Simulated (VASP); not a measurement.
KMnF3 under changes of volume

One of the cells (14.999 Å³/atom); the others are scaled copies at fixed shape and fractional positions:

```
Mn K F
1.0
     4.21704    0.00000    0.00000
     0.00000    4.21704    0.00000
     0.00000    0.00000    4.21704
Mn K F
1 1 3
Direct
  0.00000 0.00000 0.00000
  0.50000 0.50000 0.50000
  0.00000 0.00000 0.50000
  0.00000 0.50000 0.00000
  0.50000 0.00000 0.00000
```

| Quantity | Value |
| --- | --- |
| Program | VASP 6.6.1 |
| Functional | PBE |
| Potentials or basis | VASP PAW PBE potentials, release 64 (Mn_pv, K_sv, F) |
| Cutoff | 520 eV |
| k mesh | 6 × 6 × 6 |
| Occupations | fermi-dirac, width 0.05 eV |
| Spin | collinear spin, ferromagnetic start |
| Starting moments | [4.0, 0.0, 0.0, 0.0, 0.0] μB |

```csv
volume (Å³/atom),energy over the lowest point (meV/atom),pressure (GPa),gap on the mesh (eV)
13.822,?,?,?
14.116,25.80,6.5,1.18
14.411,14.88,4.7,1.22
14.999,2.34,1.6,1.30
15.293,0.05,0.3,1.34
15.587,0.00,-0.9,1.38
```

Problem. What does the run at 13.822 Å³/atom give?

Solution. Energy over the lowest point 40.18 meV/atom; pressure 8.6 GPa; gap on the mesh 1.14 eV.

Worked out: A Birch-Murnaghan fit of order 3 (a polynomial in V^(-2/3)) to the other rows has its minimum at 15.44 Å³/atom with B0 = V·E''(V) = 61 GPa and B' = 5.0. It gives 40.28 meV/atom at 13.822 Å³/atom, against the run's 40.18, and -dE/dV = 8.9 GPa, against 8.6. A straight line through the other rows of the gap, of slope 2.02 eV per unit of ln V, extrapolates to 1.14 eV, against the run's 1.14.

Energies are extrapolated to zero smearing.

Caveats: a cell with one magnetic atom can't hold antiferromagnetic order, which such compounds often take.

A mesh can miss the band edges.

Time and hardware: 6 timed runs behind this (PBE equation of state; inputs of 5 atoms) took 44 to 56 s of wall time each (median 46 s), on one MPI rank of AMD EPYC 9R45 (Zen 5). Launch command: `mpirun -np 1 vasp_std > vasp.out`. The hosts were shared with other jobs.
